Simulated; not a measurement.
An input (plane waves, PAW) for CsH that has something wrong with it:

```yaml
crystal:
  lattice:
    - [0.0, 3.217612347, 3.217612347]
    - [3.217612347, 0.0, 3.217612347]
    - [3.217612347, 3.217612347, 0.0]
  atoms:
    - { symbol: Cs, position: [0.0, 0.0, 0.0] }
    - { symbol: H, position: [0.5, 0.5, 0.5] }
basis:
  ecutwfc: 420
  ecutrho_ratio: 0
kpoints:
  mp_grid: { grid: [10, 10, 10] }
hamiltonian:
  xc: pbe
scf:
  occupations: { method: gaussian, width: 0.05 }
  max_iter: 75
output:
  forces: true
  stress: true
```

Launched as:
```sh
dft run input.yaml --threads 2 --pin off --max-ram 2662MiB --backend cpu --events-out ev --progress --plain --runs-dir out
```

What is wrong with it?

A density cutoff under the waves'. Against the sound input: basis.ecutrho_ratio: 4 → 0 (the cap on iterations is only a precaution).

What the program printed:

```
Error: invalid value for `basis.ecutrho_ratio`: must be in [1, 1024]; got 0
```

The input was refused before any iteration. Run time: 0.05 s on 2 threads of Arm Neoverse V2 (shared host), peak memory 0.066 GiB. The run before the change (PBE, 420 eV, 10×10×10 mesh) gave:

| run | P (GPa) | gap on the mesh (eV) | cell moment (μB) | largest force component (eV/Å) |
| --- | --- | --- | --- | --- |
| sound | 0.0 | 2.36 | – | 0.000 |

The chain of runs began from a cell as deposited in COD, expanded in volume.

Of that run: Semilocal functionals underestimate band gaps, commonly by a third or more.
